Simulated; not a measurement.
# Te2W (Pmn2_1): band structure with BLYP

Aim: the band structure of Te2W with BLYP.

Program: an electronic-structure code. These are calculated values, not measurements. Logs are shortened: lines on timing, memory, paths and dates and some standing lists are left out, and cuts for length are marked.

## (1) Starting point

It takes space group Pmn2_1 (No. 31, orthorhombic). Conventional cell: a = 3.496 Å, b = 6.282 Å, c = 14.070 Å, α = 90.00°, β = 90.00°, γ = 90.00°. W (site symmetry m) has 6 Te at 2.71 to 2.82 Å and 2 W at 2.86 Å as nearest neighbours. Around W (site symmetry m) lie 6 Te at 2.71 to 2.82 Å and 2 W at 2.86 Å. Around Te (site symmetry m) lie 3 W at 2.71 to 2.72 Å. Around Te (site symmetry m) lie 3 W at 2.81 Å. Te (site symmetry m) is surrounded by 3 W at 2.71 Å. Te (site symmetry m) has 3 W at 2.82 Å as nearest neighbours.

## (2) Band structure, BLYP

input.yaml reads:

```yaml
crystal:
  lattice:
    - [3.496, 0.0, 0.0]
    - [0.0, 6.282, 0.0]
    - [0.0, 0.0, 14.07]
  atoms:
    - { symbol: W, position: [0.0, 0.9005, 0.5] }
    - { symbol: W, position: [0.5, 0.0995, 0.0] }
    - { symbol: W, position: [0.5, 0.5414, 0.5149] }
    - { symbol: W, position: [0.0, 0.4586, 0.0149] }
    - { symbol: Te, position: [0.5, 0.8002, 0.36] }
    - { symbol: Te, position: [0.0, 0.1998, 0.86] }
    - { symbol: Te, position: [0.0, 0.8517, 0.1107] }
    - { symbol: Te, position: [0.5, 0.1483, 0.6107] }
    - { symbol: Te, position: [0.5, 0.3559, 0.1551] }
    - { symbol: Te, position: [0.0, 0.6441, 0.6551] }
    - { symbol: Te, position: [0.0, 0.2941, 0.4035] }
    - { symbol: Te, position: [0.5, 0.7059, 0.9035] }
hamiltonian:
  xc: blyp
  pseudopotentials: { kind: paw }
kpoints:
  mp_grid: { grid: [8, 5, 2] }
  band_path:
    path:
      - [[0.0, 0.0, 0.0], [0.5, 0.0, 0.0], [0.5, 0.5, 0.0], [0.0, 0.5, 0.0], [0.0, 0.0, 0.0], [0.0, 0.0, 0.5], [0.5, 0.0, 0.5], [0.5, 0.5, 0.5], [0.0, 0.5, 0.5], [0.0, 0.0, 0.5]]
      - [[0.0, 0.5, 0.0], [0.0, 0.5, 0.5]]
      - [[0.5, 0.0, 0.5], [0.5, 0.0, 0.0]]
      - [[0.5, 0.5, 0.0], [0.5, 0.5, 0.5]]
    npoints: 10
scf:
  occupations: { method: fermi_dirac, width: 0.05 }
  n_extra_bands: 30
output:
  forces: true
  stress: true
  eigenvalues: true
  fatbands: false
  write_density: true
  write_potential: true
  elf: true
  volumetric_format: npy
```

Potentials or basis: built-in PAW.

Run with:

```sh
dft run input.yaml --threads 4 --pin off --max-ram 11264MiB --backend cpu --events-out ev --progress --plain --runs-dir out
```

Output:

```text
Warning: RAYON_NUM_THREADS=4 ignored (pool sized by the plan → 4); use --threads N
scf.n_extra_bands = 30 over 92 filled bands (N_el = 184.0): the run solves 122 bands
Engine: dft, x86_64-unknown-linux-gnu
Pseudopotentials: kind: paw
Pseudopotential: W, paw, valence charge 14, recommended cutoff 420 eV (normal), W.paw
Pseudopotential: Te, paw, valence charge 16, recommended cutoff 420 eV (normal), Te.paw
Functional definition: BLYP
  parameter beta = 0.0042
  parameter a = 0.04918
  parameter b = 0.132
  parameter c = 0.2533
  parameter d = 0.349
  exchange = b88_x(beta = beta)
  correlation = lyp_c(a = a, b = b, c = c, d = d)
Crystal: 12 atoms, lattice volume = 309.004 Å³
Basis set: ecut = 420 eV, 6041 PW (Γ), exchange–correlation on 48×90×192 points (8 copies of the dense FFT grid, shifted against one another)
Bands: 122, of which v1, the nominal top of the filled ones, is band 92 counted from 1 (91 counted from 0)
Symmetry: 4 space group operations
Space group: Pmn21 (ITA 31), of the structure as read, at distance tolerance 6.8e-5 Å
k-points: 30 of 80
Non-local potential: W, projectors of the file, l = 0: 3, l = 1: 2, l = 2: 2, l = 3: 1
Non-local potential: Te, projectors of the file, l = 0: 2, l = 1: 2, l = 2: 2, l = 3: 2
PAW form: soft (Blöchl's): semilocal exchange-correlation on the pseudo side does not see the compensation charge
PAW frozen core: W, regenerated for the run's functional, and the local potential with it (the file was generated under x = pbe(κ = 0.804, μ = 0.2195149727645171), c = pbe(β = 0.06672455060314922))
PAW frozen core: Te, regenerated for the run's functional, and the local potential with it (the file was generated under x = pbe(κ = 0.804, μ = 0.2195149727645171), c = pbe(β = 0.06672455060314922))
PAW one-centre angular grid: W, 590 points (default); XC on 64 Gauss nodes
PAW one-centre angular grid: Te, 590 points (default); XC on 64 Gauss nodes
Initial density: superposition of atomic densities (neutral atoms: chi_scale 0, normalization atom), corrected by the library's trained network
Initial wavefunctions: pseudopotential atomic-orbital guess
Functional: x = b88, c = lyp
SCF iter   1: F=—  HF=-97613.050521 eV  |F-HF|=—  |Δ(HF+E_count)|=         —  Δρ=7.86e-3  dr2=2.38e-1  ethr=1.77e-3  ⟨swp⟩=6.0  Hψ=15917  notcnv=0  defer=248
preconditioner: auto → LDOS  [metal: Δε(μ)=0.027 eV  Ē_g=9.134 eV  σ=0.050 eV  W_gap=0.14  n_scr=88 (ndim 8)  ℏωp=17.9 eV  f_vac=0.033  D(μ)=2.16/eV (n_scr^D=10)  β→1.0]
SCF iter   2: F=—  HF=-97613.072504 eV  |F-HF|=—  |Δ(HF+E_count)|=   2.20e-2  Δρ=4.82e-3  dr2=4.16e-1  ethr=1.30e-4  ⟨swp⟩=3.9  Hψ=7309  notcnv=0  defer=614
SCF iter   3: F=—  HF=-97613.041055 eV  |F-HF|=—  |Δ(HF+E_count)|=   3.14e-2  Δρ=3.80e-3  dr2=2.14e-1  ethr=1.30e-4  ⟨swp⟩=3.0  Hψ=5456  notcnv=0  defer=614
SCF iter   4: F=—  HF=-97613.017505 eV  |F-HF|=—  |Δ(HF+E_count)|=   2.35e-2  Δρ=1.25e-3  dr2=2.75e-2  ethr=1.16e-4  ⟨swp⟩=2.0  Hψ=3809  notcnv=0  defer=614
SCF iter   5: F=—  HF=-97613.013857 eV  |F-HF|=—  |Δ(HF+E_count)|=   3.65e-3  Δρ=2.89e-4  dr2=1.34e-3  ethr=1.49e-5  ⟨swp⟩=2.0  Hψ=3793  notcnv=0  defer=614
SCF iter   6: F=—  HF=-97613.013693 eV  |F-HF|=—  |Δ(HF+E_count)|=   1.63e-4  Δρ=6.57e-5  dr2=4.29e-5  ethr=7.30e-7  ⟨swp⟩=2.0  Hψ=3936  notcnv=0  defer=614
SCF iter   7: F=—  HF=-97613.013792 eV  |F-HF|=—  |Δ(HF+E_count)|=   9.91e-5  Δρ=2.13e-5  dr2=2.52e-6  ethr=2.33e-8  ⟨swp⟩=1.8  Hψ=3938  notcnv=0  defer=614
SCF iter   8: F=-97613.013793 eV  HF=-97613.013793 eV  |F-HF|=3.48e-8  |Δ(HF+E_count)|=   3.07e-7  Δρ=4.91e-6  dr2=6.10e-8  ethr=5.43e-11  ⟨swp⟩=16.8  Hψ=31904  notcnv=0
SCF 1 converged in 8 iterations: F = -97613.013793 eV  dr2 = 6.10e-8
NSCF: frozen V_eff on 124 k-points
SCF converged after 8 iterations
Free energy (F): -97613.013793 eV
Harris-Foulkes:  -97613.013793 eV  (|F-HF|=3.48e-8)
Internal energy: -97612.994315 eV  (E = F + TS)
E sigma→0 (E₀):  -97613.004054 eV
Entropy (-TS):   -0.019478 eV (-1.623 meV/atom)
Fermi energy:    13.044440 eV
--- Per-component energies (eV) ---
  E_band       = -2412.587792
  E_kinetic    = 3268.913313
  E_local      = -14801.678516  (includes V_loc(G=0)·N_el)
  E_nonlocal   = -2489.693025
  E_hartree    = 8444.112509
  E_xc         = -2036.605705
  E_vxc        = -1753.853874  (∫ρ·V_xc dr)
  E_paw        = -71817.307290  (= ΣΔE_a)
  E_vpaw       = -3524.511121  (= ΣTr[D̂ρ^β])
  E_aug_tail   = -0.001860  (compensation charges beyond the density's cutoff)
  E_ewald      = -18181.272996
  E_core_change = 0.539254  (= ΣΔE_core)
  E_smearing   = -0.019478  (= −TS)
  E_closure    = -0.000000  (closes the sum)
  Σ components = -97613.013793   (vs F -97613.013793, Δ=0.00e0)
--- Forces (eV/Å), atoms counted from 1 ---
  atom   1  W      0.00000000    -0.02189428    -0.03195926
  atom   2  W      0.00000000     0.02189428    -0.03195926
  atom   3  W      0.00000000     0.06174483     0.02196179
  atom   4  W      0.00000000    -0.06174483     0.02196179
  atom   5  Te     0.00000000     0.06941726    -0.60103581
  atom   6  Te     0.00000000    -0.06941726    -0.60103581
  atom   7  Te     0.00000000     0.04102962     0.42107238
  atom   8  Te     0.00000000    -0.04102962     0.42107238
  atom   9  Te     0.00000000     0.07206842     0.56437285
  atom  10  Te     0.00000000    -0.07206842     0.56437285
  atom  11  Te     0.00000000     0.01411979    -0.37440907
  atom  12  Te     0.00000000    -0.01411979    -0.37440907
  max |Σ_I F_I| component: 5.76e-6 eV/Å
--- Stress (GPa, compression-positive) ---
        8.762962       0.000000       0.000000
        0.000000       8.471413       0.000000
        0.000000       0.000000       8.098405
  P = ⅓ Tr σ = 8.4443 GPa (84.443 kbar)
--- Band table (eV; the first three rows and the last of 30) ---
  k-point 0: bands = ["-61.0810", "-61.0810", "-61.0469", "-61.0469", "-25.5003", "-25.5003", "-25.4822", "-25.4822", "-25.4055", "-25.4055", "-25.3023", "-25.3023", "-25.3003", "-25.3003", "-25.1032", "-25.1031", "-23.9208", "-23.9204", "-23.9111", "-23.9108", "-23.9036", "-23.9035", "-23.8958", "-23.8958", "-23.8891", "-23.8889", "-23.8769", "-23.8769", "-23.8686", "-23.8673", "-23.8612", "-23.8612", "-23.8539", "-23.8538", "-23.8457", "-23.8444", "-23.7464", "-23.7464", "-23.7381", "-23.7381", "-23.7311", "-23.7310", "-23.7223", "-23.7222", "-23.6850", "-23.6850", "-23.6735", "-23.6734", "-23.6411", "-23.6410", "-23.6377", "-23.6376", "-23.6332", "-23.6331", "-23.6261", "-23.6261", "-0.3870", "-0.1441", "0.6632", "1.0758", "1.6170", "1.7909", "1.8012", "1.9869", "6.7993", "6.8772", "7.0945", "7.8766", "8.0264", "8.3336", "8.7001", "8.7972", "9.4784", "10.3017", "10.3821", "10.4328", "10.4472", "10.4707", "10.6496", "11.0098", "11.2601", "11.2642", "11.5684", "11.8200", "12.0720", "12.2416", "12.4010", "12.5248", "12.7045", "12.9154", "12.9355", "13.0238", "13.9018", "14.0664", "14.0755", "14.2179", "14.2461", "15.0484", "15.0631", "15.3247", "15.4305", "15.7114", "16.1889", "16.2488", "16.3072", "16.5558", "16.6353", "16.7473", "17.2699", "17.4814", "17.6495", "18.0036", "18.7362", "18.9493", "19.6124", "19.9791", "20.0913", "20.4095", "20.6731", "20.7916", "21.0765", "21.5816"]
  k-point 1: bands = ["-61.0810", "-61.0810", "-61.0469", "-61.0469", "-25.5003", "-25.5003", "-25.4822", "-25.4822", "-25.4055", "-25.4055", "-25.3023", "-25.3023", "-25.3003", "-25.3003", "-25.1032", "-25.1032", "-23.9206", "-23.9206", "-23.9110", "-23.9110", "-23.9035", "-23.9035", "-23.8958", "-23.8958", "-23.8890", "-23.8890", "-23.8769", "-23.8769", "-23.8680", "-23.8680", "-23.8612", "-23.8612", "-23.8539", "-23.8539", "-23.8450", "-23.8450", "-23.7464", "-23.7464", "-23.7381", "-23.7381", "-23.7311", "-23.7311", "-23.7223", "-23.7223", "-23.6850", "-23.6850", "-23.6734", "-23.6734", "-23.6410", "-23.6410", "-23.6377", "-23.6377", "-23.6331", "-23.6331", "-23.6261", "-23.6261", "-0.2851", "-0.2851", "0.8901", "0.8901", "1.6489", "1.6489", "1.9460", "1.9460", "6.9586", "6.9586", "7.2532", "7.2532", "8.1330", "8.1330", "8.8631", "8.8631", "10.0337", "10.0337", "10.3403", "10.3403", "10.4590", "10.4590", "10.7859", "10.7859", "11.2882", "11.2882", "11.6195", "11.6195", "12.2751", "12.2751", "12.3282", "12.3282", "12.9040", "12.9040", "12.9584", "12.9584", "13.9460", "13.9460", "14.1467", "14.1467", "14.6776", "14.6776", "15.2312", "15.2312", "15.3693", "15.3693", "16.4101", "16.4101", "16.4932", "16.4932", "16.5956", "16.5956", "17.5251", "17.5251", "17.7177", "17.7177", "18.9357", "18.9357", "19.6524", "19.6524", "19.9166", "19.9166", "21.1237", "21.1237", "21.6016", "21.6016"]
  k-point 2: bands = ["-61.0810", "-61.0810", "-61.0469", "-61.0469", "-25.5017", "-25.5016", "-25.4823", "-25.4823", "-25.4055", "-25.4055", "-25.3018", "-25.3018", "-25.3001", "-25.3001", "-25.1013", "-25.1013", "-23.9207", "-23.9203", "-23.9111", "-23.9108", "-23.9035", "-23.9034", "-23.8959", "-23.8958", "-23.8891", "-23.8889", "-23.8769", "-23.8769", "-23.8685", "-23.8673", "-23.8612", "-23.8612", "-23.8539", "-23.8538", "-23.8455", "-23.8443", "-23.7465", "-23.7465", "-23.7382", "-23.7382", "-23.7312", "-23.7311", "-23.7224", "-23.7223", "-23.6850", "-23.6849", "-23.6735", "-23.6734", "-23.6414", "-23.6413", "-23.6378", "-23.6377", "-23.6338", "-23.6338", "-23.6263", "-23.6262", "-0.2523", "-0.0092", "0.7320", "1.0812", "1.3408", "1.5111", "1.7553", "1.9602", "6.6610", "7.1013", "7.7239", "7.9233", "8.2794", "8.3914", "8.6234", "8.9707", "9.5584", "10.0039", "10.3544", "10.4156", "10.5649", "10.5789", "10.6732", "10.6893", "11.1132", "11.1768", "11.6210", "11.7883", "12.0564", "12.1840", "12.2965", "12.3932", "12.6374", "12.6767", "12.7594", "12.9375", "13.6359", "13.8190", "13.9289", "14.0209", "14.3425", "14.9129", "15.0312", "15.5606", "15.6687", "15.6763", "16.1878", "16.3518", "16.4634", "16.5150", "16.7432", "16.7803", "17.2071", "17.4546", "17.8459", "18.4665", "18.9232", "19.0434", "19.7652", "20.1025", "20.1525", "20.4668", "20.8428", "20.8730", "21.5931", "21.7460"]
  k-point 29: bands = ["-61.0622", "-61.0622", "-61.0617", "-61.0617", "-25.5673", "-25.5673", "-25.5624", "-25.5624", "-25.3829", "-25.3829", "-25.3797", "-25.3797", "-25.1763", "-25.1763", "-25.1750", "-25.1750", "-23.9074", "-23.9074", "-23.9038", "-23.9038", "-23.8981", "-23.8981", "-23.8953", "-23.8953", "-23.8857", "-23.8857", "-23.8794", "-23.8794", "-23.8576", "-23.8576", "-23.8551", "-23.8551", "-23.8499", "-23.8499", "-23.8487", "-23.8487", "-23.7306", "-23.7306", "-23.7253", "-23.7253", "-23.7223", "-23.7223", "-23.7171", "-23.7171", "-23.6874", "-23.6874", "-23.6810", "-23.6810", "-23.6400", "-23.6400", "-23.6333", "-23.6333", "-23.6331", "-23.6331", "-23.6271", "-23.6271", "1.7424", "1.7424", "1.8196", "1.8196", "2.2041", "2.2041", "2.2203", "2.2203", "6.8665", "6.8665", "6.9098", "6.9098", "8.1226", "8.1226", "8.1614", "8.1614", "9.2568", "9.2568", "9.4677", "9.4677", "10.1499", "10.1499", "10.4140", "10.4140", "10.5627", "10.5627", "10.7778", "10.7778", "11.1347", "11.1347", "11.1864", "11.1864", "11.8798", "11.8798", "11.9418", "11.9418", "14.3429", "14.3429", "14.4314", "14.4314", "14.8832", "14.8832", "15.0060", "15.0060", "15.2627", "15.2627", "15.5997", "15.5997", "16.5248", "16.5248", "16.8772", "16.8772", "17.1445", "17.1445", "17.3156", "17.3156", "18.2438", "18.2438", "18.4976", "18.4976", "19.4135", "19.4135", "19.7894", "19.7894", "20.2594", "20.2594"]
```

Wall time 88 s (4 threads of Intel Xeon at 2.70GHz, shared host); peak memory 3 GiB.

What came out:

```
Free energy            : -97613.0138 eV
Pressure               : 8.4 GPa
Largest force          : 0.605 eV/Å
Band gap on the k mesh : none (metal or under the smearing width)
```

Forces on the atoms (eV/Å):
```
W    0.000 -0.022 -0.032
W    0.000  0.022 -0.032
W    0.000  0.062  0.022
W    0.000 -0.062  0.022
Te   0.000  0.069 -0.601
Te   0.000 -0.069 -0.601
Te   0.000  0.041  0.421
Te   0.000 -0.041  0.421
Te   0.000  0.072  0.564
Te   0.000 -0.072  0.564
Te   0.000  0.014 -0.374
Te   0.000 -0.014 -0.374
```

Levels at the corners of the path, in eV from the Fermi level:
| point | band 88 | band 89 | band 90 | band 91 | band 92 | band 93 | band 94 | band 95 | band 96 | band 97 |
| --- | --- | --- | --- | --- | --- | --- | --- | --- | --- | --- |
| Γ | -0.52 | -0.34 | -0.13 | -0.11 | -0.02 | 0.86 | 1.02 | 1.03 | 1.17 | 1.20 |
| X | -1.71 | -1.63 | -1.63 | -1.59 | -1.59 | 1.37 | 1.37 | 1.50 | 1.50 | 1.57 |
| S | -1.83 | -1.08 | -1.08 | -1.04 | -1.04 | 1.34 | 1.34 | 1.35 | 1.35 | 2.00 |
| Y | -0.90 | -0.89 | -0.89 | -0.73 | -0.64 | 0.28 | 0.32 | 0.67 | 0.73 | 1.61 |
| Γ | -0.52 | -0.34 | -0.13 | -0.11 | -0.02 | 0.86 | 1.02 | 1.03 | 1.17 | 1.20 |
| Z | -0.72 | -0.14 | -0.14 | -0.09 | -0.09 | 0.90 | 0.90 | 1.10 | 1.10 | 1.63 |
| U | -1.80 | -1.64 | -1.64 | -1.54 | -1.54 | 1.33 | 1.33 | 1.47 | 1.47 | 1.60 |
| R | -1.82 | -1.09 | -1.09 | -1.03 | -1.03 | 1.31 | 1.31 | 1.37 | 1.37 | 1.90 |
| T | -0.91 | -0.89 | -0.89 | -0.57 | -0.57 | 0.32 | 0.32 | 0.69 | 0.69 | 1.52 |
| Z | -0.72 | -0.14 | -0.14 | -0.09 | -0.09 | 0.90 | 0.90 | 1.10 | 1.10 | 1.63 |
| Y | -0.90 | -0.89 | -0.89 | -0.73 | -0.64 | 0.28 | 0.32 | 0.67 | 0.73 | 1.61 |
| T | -0.91 | -0.89 | -0.89 | -0.57 | -0.57 | 0.32 | 0.32 | 0.69 | 0.69 | 1.52 |
| U | -1.80 | -1.64 | -1.64 | -1.54 | -1.54 | 1.33 | 1.33 | 1.47 | 1.47 | 1.60 |
| X | -1.71 | -1.63 | -1.63 | -1.59 | -1.59 | 1.37 | 1.37 | 1.50 | 1.50 | 1.57 |
| S | -1.83 | -1.08 | -1.08 | -1.04 | -1.04 | 1.34 | 1.34 | 1.35 | 1.35 | 2.00 |
| R | -1.82 | -1.09 | -1.09 | -1.03 | -1.03 | 1.31 | 1.31 | 1.37 | 1.37 | 1.90 |

Caveat: spin-orbit coupling is left out, which moves the levels of the heavy elements; this functional lacks dispersion, which binds the layers, so the pressure and a relaxed spacing across them are unreliable; the PAW data sets come from PBE, with cores solved anew for the run's functional, which leaves a small shift of forces and pressure.
